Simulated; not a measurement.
Which way does ZnO + MgSe ⇌ ZnSe + MgO run?

Plane-wave DFT with scalar-relativistic PAW potentials, cutoff 500 eV, Γ-centred meshes chosen by cell and gap, Gaussian smearing with energies taken to zero width. Every cell was relaxed (cell and atoms) in a run of its own, within the symmetry of its start. Functional: r2SCAN.

Total energies hold large constants for each element; a whole number of eV per atom of each element is taken off below, which cancels in a balanced reaction.

| compound | lowest structure computed | structures tried | V (Å³/atom) | gap on mesh (eV) | E (eV per formula unit, common shift removed) |
| --- | --- | --- | --- | --- | --- |
| ZnO | P6_3mc | 4 | 11.81 | 1.24 | -2.9265 |
| MgSe | P6_3mc | 2 | 26.30 | 3.34 | -3.4785 |
| ZnSe | F-43m | 2 | 22.72 | 1.87 | -1.4986 |
| MgO | Fm-3m | 4 | 9.29 | 5.68 | -6.3350 |

Task: Work out the reaction energy at 0 K.

Result: ΔE = E(ZnSe) + E(MgO) − E(ZnO) − E(MgSe) = -1.429 eV, or -138 kJ per mole of reaction (-357 meV/atom). The right side is lower: Zn takes Se and Mg takes O. Pauling's electronegativities (Mg 1.31, Zn 1.65; O 3.44, Se 2.55) would pair Mg with O, the most ionic bond; the result follows that. All four are computed as solids; where they are solids at ordinary conditions entropy changes little. A lower structure that wasn't tried would shift the value, and mixed crystals may lie lower than either side. This functional puts MgSe lowest in P6_3mc, which isn't its usual phase at room temperature.

Run times: 4 timed runs behind this (r2SCAN cell relaxation; inputs of 2 to 4 atoms) took 2.1 to 15 s of wall time each, on 1 to 8 threads of various Intel Xeon processors. Launch command of the longest: `dft run input.yaml --threads 1 --pin off --max-ram 2560MiB --backend cpu --events-out ev --progress --plain --runs-dir out`. The hosts were shared, and the program was a development build.
